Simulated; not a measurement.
The calculation used DFT PBE, scalar-relativistic, plane waves, PAW. Settings: cutoff 420 eV, Γ-centred meshes no coarser than 0.19 Å⁻¹ for metals and 0.3 Å⁻¹ for insulators (2π included), Gaussian smearing.

These are static lattice energies at zero pressure. Only the structures computed here compete, so a lower one can exist. For metals, differences of a few meV/atom aren't resolved. No run is spin-polarised.

5 distinct structures were compared, and 2 of them are shown here.

Task: Which of these relaxed structures of Zr3Ge is the lowest in energy?
A. Space group P4_2/n (No. 86), tetragonal, a = 11.114 Å, c = 5.475 Å. Zr on Wyckoff site g (8 atoms of the primitive cell) is coordinated by 2 Ge at 2.82–2.87 Å, 2 Zr at 2.98–3.07 Å and 10 Zr at 3.31–3.52 Å; Zr on Wyckoff site g (8 atoms of the primitive cell) has 4 Ge at 2.80–2.88 Å and 3 Zr at 3.16–3.17 Å (next Zr at 3.30 Å); around Zr on Wyckoff site g (8 atoms of the primitive cell) lie 3 Ge at 2.78–2.94 Å and 10 Zr at 3.07–3.52 Å; Ge is coordinated by 9 Zr at 2.78–2.94 Å.
B. Space group Pm-3m (No. 221), cubic, a = 4.342 Å. Zr has 4 Ge at 3.07 Å and 8 Zr at 3.07 Å; Ge is coordinated by 12 Zr at 3.07 Å.

Result: A. The P4_2/n (No. 86) one; the other lies 181 meV/atom higher.

Time and hardware: 8 of the runs behind this (PBE cell relaxation; inputs of 2 to 32 atoms) needed 14 s to 8.6 min of wall time each (median 81 s), on 1 to 4 threads of various Arm Neoverse and Intel Xeon processors (where recorded). Some hosts were shared with other jobs. The program was a development build.
